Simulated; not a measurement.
**Al$_{2}$Os: strain energy, fitted**

Al$_{2}$Os, I4/mmm, a = 3.155 Å, c = 8.297 Å. The structure is a Materials Project entry; whether it is the stable form wasn't checked. The program: PBEsol, PAW, 420 eV, Γ-centred 12×12×4 mesh on 6 atoms, Gaussian smearing 0.02 eV; no spin polarisation. Series: equal strain along all axes, cell held, atoms relaxed; x is the strain in per cent. y is the free energy over the unstrained cell, V0 = 13.769 Å³/atom.

| x (%) | y (meV/atom) |
| --- | --- |
| -4.5 | 183.12 |
| -3.0 | 77.34 |
| -1.5 | ? |
| 0.0 | 0.00 |
| 1.5 | 16.50 |
| 3.0 | 62.94 |
| 4.5 | 134.92 |

**Question.** Fit y = c2 x² + c3 x³ to the other rows, turn c2 into a modulus, and predict the missing energy.

**Answer.** Least squares on the rows shown. y = 7.8424 x² − 0.26470 x³. In eV per unit strain² c2 is 78.42; the stiffness is B for this strain (E = 9/2 B V0 ε², shape held): 2 × 78.42 × 160.2 / (9 × 13.769) = 203 GPa. At x = -1.5 the fit asked for gives 18.54 meV/atom. The run gave 18.41 meV/atom, so the fit is 0.13 meV/atom too high, within the rms miss on the fitted rows (0.33 meV/atom).

Spin–orbit coupling is left out, which can shift energies with elements as heavy as these.

Cost: 14 of the runs behind this (inputs of 6 atoms) needed 13 to 33 s of wall time each (median 21 s), on one thread (processor not recorded). Among them: PBEsol single point, 13 s; PBEsol relaxation (6 runs), 22 to 33 s each. Each time covers all that its run computed. The program was a development build.
